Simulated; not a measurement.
**Formation energy of EuNiGe3**

Computed with an electronic-structure code (plane waves, PAW, 500 eV cutoff): r²SCAN, scalar-relativistic, collinear spin, 10×10×10 k-mesh, Gaussian smearing of 0.05 eV. The datasets are the program's generated set soft_2.

The chain of runs began from a structure of the Materials Project database, expanded in volume; all values here are this work's own. Such entries can be computed or ordered models and not known phases.

The structure is tetragonal, space group I4mm (No. 107). The conventional cell has a = 4.326 Å, b = 4.326 Å, c = 9.814 Å, α = 90.00°, β = 90.00°, γ = 90.00°. Eu (site symmetry 4mm) has 12 Ge at 3.16 to 3.31 Å and 5 Ni at 3.37 to 3.42 Å as nearest neighbours. Ge (site symmetry 2mm) is surrounded by 2 Ni at 2.37 Å and 2 Ge at 2.70 Å. Ge (site symmetry 4mm) is surrounded by 1 Ni at 2.32 Å. Around Ni (site symmetry 4mm) lie 5 Ge at 2.32 to 2.37 Å. (Neighbours are counted to 15 % beyond the shortest distance.)

The elements were computed in their standard states with the same datasets, cutoff and functional. The compound's run is ferromagnetic, with site spin moments Eu 6.75 μB. Absolute energies hang on the potentials; compare differences alone.

Energy of the relaxed cell (5 atoms, smearing extrapolated to zero): -27536.881 eV. Elements, in eV/atom: Eu -8780.168, Ge -4302.907, Ni -5845.289.

**Question.** What is the formation energy?

**Answer.** [-27536.881 − (1 × -8780.168 + 3 × -4302.907 + 1 × -5845.289)] / 5 = -0.54 eV/atom, or -52 kJ per mole of atoms.

The value is for 0 K, without zero-point energy. A negative value shows stability against the elements alone, not against other compounds or structures.

Without a U the 4f levels of Eu lie too near the Fermi level, so their share of the states there, and what hangs on it, is overstated. These numbers lack spin–orbit coupling. The run wasn't fully tested for a lower electronic state. Site moments are of spin, integrated over atomic spheres.

The run behind this (5 atoms in its input, 2 SCF iterations) needed 4.8 min (wall time) on 4 threads of Arm Neoverse V2, with a peak memory of 2.3 GiB. The command was `dft run input.yaml --threads 4 --pin off --max-ram 7168MiB --backend cpu --events-out ev --progress --plain --runs-dir out`. The host was shared with other jobs. The program was a development build.
